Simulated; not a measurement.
## NaTi₂P₃O₁₂: gradients before and after relaxing the atoms

Start: an entry of the Crystallography Open Database (COD).

```cif
data_NaTi2P3O12
_symmetry_space_group_name_H-M 'R-3c:H'
_symmetry_Int_Tables_number 167
_cell_length_a 8.4854
_cell_length_b 8.4854
_cell_length_c 21.7994
_cell_angle_alpha 90.000
_cell_angle_beta 90.000
_cell_angle_gamma 120.000
loop_
_atom_site_label
_atom_site_type_symbol
_atom_site_symmetry_multiplicity
_atom_site_Wyckoff_symbol
_atom_site_fract_x
_atom_site_fract_y
_atom_site_fract_z
Na Na 6 b 0.0000 0.0000 0.5000
Ti Ti 12 c 0.0000 0.0000 0.6455
P P 18 e 0.9546 0.3333 0.0833
O13 O 36 f 0.8622 0.4981 0.9218
O25 O 36 f 0.8403 0.3048 0.0263
```

One atom of each set is listed; the run and its k-mesh use a cell of 36 atoms with edges of 8.76, 8.76, 8.76 Å.

Method: Kohn–Sham DFT, PBE, plane waves and PAW, scalar-relativistic, 420 eV cutoff, Γ-centred 4×4×4 k-points, Fermi–Dirac smearing 0.02 eV.

The largest force at the start is 2.1 eV/Å. Relaxing the ions at fixed cell moves them by 0.088 Å at most (atom 25, O) and 0.067 Å rms.

```csv
site,moved (Å),first shell before,first shell after,V_zz before (10²¹ V/m²),η before
Na,0.000,6 O at 2.47 Å,6 O at 2.40 Å,-1.02,0.00
Ti,0.041,6 O at 1.91–1.98 Å,6 O at 1.90–1.97 Å,0.33,0.00
P,0.002,4 O at 1.50–1.52 Å,4 O at 1.53–1.54 Å,1.17,0.97
O13,0.073,"1 P at 1.50 Å, 1 Ti at 1.98 Å, angle 145°; also 1 Na at 2.47 Å","1 P at 1.53 Å, 1 Ti at 1.97 Å, angle 142°; also 1 Na at 2.40 Å",8.50,0.23
O25,0.088,"1 P at 1.52 Å, 1 Ti at 1.91 Å, angle 153°","1 P at 1.54 Å, 1 Ti at 1.90 Å, angle 156°",8.75,0.11
```

Q: What are V_zz and η after the relaxation?

A: 

| site | V_zz after | η after | change of V_zz |
| --- | --- | --- | --- |
| Na | -1.15 | 0.00 | -0.13 |
| Ti | -0.44 | 0.00 | -0.77 |
| P | 0.93 | 0.52 | -0.24 |
| O13 | 9.25 | 0.23 | +0.75 |
| O25 | 9.51 | 0.08 | +0.76 |

The largest change of V_zz is on Ti, from 0.33 to -0.44. In per cent, |V_zz| changes by +13 on Na, -20 on P, +9 on O (all sites that start above 0.5). Where |V_zz| stays above 0.1, η moves most on P, from 0.97 to 0.52. V_zz changes sign on Ti (same axis).

After: At this cell the PBE pressure is 5 GPa, so with PBE the cell would grow if it were relaxed.

Run times: of two timed runs behind this (inputs of 36 atoms), the shorter took 81 s of wall time and the longer 5.6 min, on one thread of Intel Xeon Platinum 8375C (Ice Lake). Launch command: `dft run input.yaml --threads 1 --pin off --max-ram 3072MiB --backend cpu --events-out ev --progress --plain --runs-dir out`. The hosts were shared, and the program was a development build.
